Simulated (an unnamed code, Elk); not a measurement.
## Do Elk and the unnamed code agree on YCu (Pm-3m)?

```yaml
crystal:
  lattice:
    - [3.45812, 0.00000, 0.00000]
    - [0.00000, 3.45812, 0.00000]
    - [0.00000, 0.00000, 3.45812]
  atoms:
    - { symbol: Y, position: [0.00000, 0.00000, 0.00000] }
    - { symbol: Cu, position: [0.50000, 0.50000, 0.50000] }
```

Cell and positions are as listed in the database, not relaxed. Both programs use LDA, scalar-relativistic bands, a 8×8×8 mesh for the density and a 16×16×16 mesh for the levels. Elk 11.2.3 with local patches: APW+lo, RKmax 7.5, extra and conduction local orbitals on the fine mesh. The unnamed code: LAPW with a basis error target of 1 meV/atom.

(1) How do the interband spectra along x compare, as means of ε₂ over windows of 3 eV (independent particles; Gaussian lines of σ = 0.15 eV in the unnamed code, Lorentzian lines of half width 0.19 eV in Elk)?

(2) And the Drude plasma energy along x?

## Answers

(1) 

```csv
window (eV),Elk,unnamed code,unnamed code/Elk
3 to 6,8.52,9.06,1.06
6 to 9,2.72,2.59,0.95
9 to 12,0.84,0.77,0.91
12 to 15,0.59,0.57,0.97
15 to 18,0.38,0.35,0.92
18 to 21,0.36,0.34,0.93
21 to 24,1.04,1.04,1.00
```

Lorentzian tails move some weight between windows, most of all next to a gap or a strong peak.

(2) Elk's sum at the mesh points (smearing 0.19 eV) gives 5.01 eV, the unnamed code's at the mesh points (smearing 0.054 eV) 4.97 eV, and a sum over the unnamed code's slopes with each state quadratic over its cell 5.18 eV. Sums at mesh points hang on mesh and smearing, so their spread is mostly sampling and not basis.

Limits of these numbers: filled d bands lie too high at this level, so their transitions start too early; these sums move with the mesh, by several per cent and more for small sheets.

Wall time with 2 atoms in the input: LDA band structure in the unnamed code, 71 s on one thread of Intel Xeon Platinum 8375C (Ice Lake). The hosts were shared, and the unnamed code was a development build.
